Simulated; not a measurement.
# AgRhO2: how the settings move a single-point run

Question: which choices in the input matter for AgRhO2?

Computed with an electronic-structure code (reference: DFT, PBEsol, all-electron LAPW, scalar-relativistic, unless a step's input says otherwise).

### Step 1. The system as given

Symmetry: R-3m, No. 166, trigonal system. The conventional cell has a = 3.118 Å, b = 3.118 Å, c = 18.999 Å, α = 90.00°, β = 90.00°, γ = 120.00°. Ag (site symmetry -3m) has 2 O at 2.15 Å as nearest neighbours. Rh (site symmetry -3m) is surrounded by 6 O at 2.07 Å. O (site symmetry 3m) has 3 Rh at 2.07 Å and 1 Ag at 2.15 Å as nearest neighbours.

As a file:

```cif
data_structure
_symmetry_space_group_name_H-M 'R-3m:H'
_symmetry_Int_Tables_number 166
_cell_length_a 3.1184
_cell_length_b 3.1184
_cell_length_c 18.9994
_cell_angle_alpha 90.000
_cell_angle_beta 90.000
_cell_angle_gamma 120.000
_cell_volume 160.01
loop_
_atom_site_label
_atom_site_type_symbol
_atom_site_symmetry_multiplicity
_atom_site_Wyckoff_symbol
_atom_site_fract_x
_atom_site_fract_y
_atom_site_fract_z
_atom_site_occupancy
Ag1 Ag 3 a 0.00000 0.00000 0.00000 1
Rh1 Rh 3 b 0.66667 0.33333 0.83333 1
O1 O 6 c 0.00000 0.00000 0.88697 1
```

### Step 2. Reference

The input, input.yaml:

```yaml
crystal:
  lattice:
    - [1.5592178274, 0.9002148324, 6.33312221]
    - [-1.5592178274, 0.9002148324, 6.33312221]
    - [0.0, -1.8004296647, 6.33312221]
  atoms:
    - { symbol: Ag, position: [0.0, 0.0, 0.0] }
    - { symbol: Rh, position: [0.5, 0.5, 0.5] }
    - { symbol: O, position: [0.886975, 0.886975, 0.886975] }
    - { symbol: O, position: [0.113025, 0.113025, 0.113025] }
kpoints:
  mp_grid: { grid: [9, 9, 9] }
  band_path:
    path:
      - [0.0, 0.0, 0.0]
      - [0.5, 0.5, 0.5]
      - [0.8198634035, 0.1801365965, 0.5]
      - [0.5, -0.1801365965, 0.1801365965]
      - [0.5, 0.0, 0.0]
      - [0.0, 0.0, 0.0]
      - [0.3400682982, -0.3400682982, 0.0]
      - [0.6599317018, 0.0, 0.3400682982]
      - [0.5, 0.0, 0.5]
    npoints: 14
scf:
  occupations: { method: fermi_dirac, width: 0.01 }
hamiltonian:
  xc: pbesol
  pseudopotentials: { kind: all_electron, lapw: { basis_error: 0.0005 } }
output:
  forces: true
  stress: true
  eigenvalues: true
  populations: true
  dos: { projected: true, de: 0.2, e_range: [-14, 8] }
```

On the command line:

```sh
$ dft run input.yaml --threads 1 --pin off --max-ram 4096MiB --backend cpu --events-out ev --progress --plain --runs-dir out
```

### Step 3. Variant: mp_grid.grid [14, 14, 14]

Edit input.yaml of step 2 so:

```diff
@@ -11,3 +11,3 @@
 kpoints:
-  mp_grid: { grid: [9, 9, 9] }
+  mp_grid: { grid: [14, 14, 14] }
   band_path:
@@ -34,2 +34 @@
   populations: true
-  dos: { projected: true, de: 0.2, e_range: [-14, 8] }
```

### Step 4. Variant: occupations.method tetrahedron_uncorrected, xc r2scan, width left out

Edit input.yaml of step 2 so:

```diff
@@ -25,5 +25,5 @@
 scf:
-  occupations: { method: fermi_dirac, width: 0.01 }
+  occupations: { method: tetrahedron_uncorrected }
 hamiltonian:
-  xc: pbesol
+  xc: r2scan
   pseudopotentials: { kind: all_electron, lapw: { basis_error: 0.0005 } }
@@ -34,2 +34 @@
   populations: true
-  dos: { projected: true, de: 0.2, e_range: [-14, 8] }
```

Before running it: what results should come out? Wanted: for each run, ending; energy change; pressure; gap; force.

**Answer**, as computed:

| run | ending | energy change | pressure (GPa) | gap (eV) | force (eV/Å) | cycles | time |
| --- | --- | --- | --- | --- | --- | --- | --- |
| reference | converged | 0 | -10.2 | 0.39 | 0.35 | 10 | 2.7 min |
| 1: mp_grid.grid [14, 14, 14] | converged | 0.0 meV/atom | -10.2 | 0.38 | 0.35 | 10 | 7.1 min |
| 2: occupations.method tetrahedron_uncorrected, xc r2scan, width left out | converged | not comparable | -7.2 | 0.84 | 0.13 | 11 | 2.9 min |

Times don't compare one to one where runs were asked for different outputs or read a saved state (see the inputs); cycles may leave out searches for a lower state.

Residual by cycle in the longest SCF loop of each run; runs are numbered as in the table. The quantity is the density residual dr2, in eV.

```
cycle  reference    run 1   run 2
    1       7.29     7.29    7.58
    2       2.18     2.18    1.69
    3      0.529     0.53    0.61
    4      0.173    0.173   0.132
    5    0.00517  0.00519  0.0024
    6    0.00261  0.00261  9.3e-4
    7    0.00143  0.00143  5.9e-4
    8     1.3e-5   1.3e-5  1.6e-5
    9     1.6e-6   1.6e-6  1.7e-6
   10     9.4e-8   9.4e-8  1.0e-7
   11          -        -  8.0e-9
```

**Reading.** «mp_grid.grid [14, 14, 14]» leaves the energy as it was. The pressure spans -10.2 to -7.2 GPa over the reference and the converged variants. The gap spans 0.38 to 0.84 eV over the reference and the converged variants (gaps read on unlike meshes, which can miss the band edges). Of the variants the dearest is «mp_grid.grid [14, 14, 14]» (7.1 min), the cheapest «occupations.method tetrahedron_uncorrected, xc r2scan, width left out» (2.9 min), on a shared host.

These are semilocal Kohn-Sham gaps, which aren't the measured quantity. Such gaps usually fall short of the measured ones.

Run times: 3 timed runs behind this (inputs of 4 atoms) took 2.7 to 7.1 min of wall time each, on one thread of Arm Neoverse V2. The machines were shared, so the times are rough. The program was a development build.
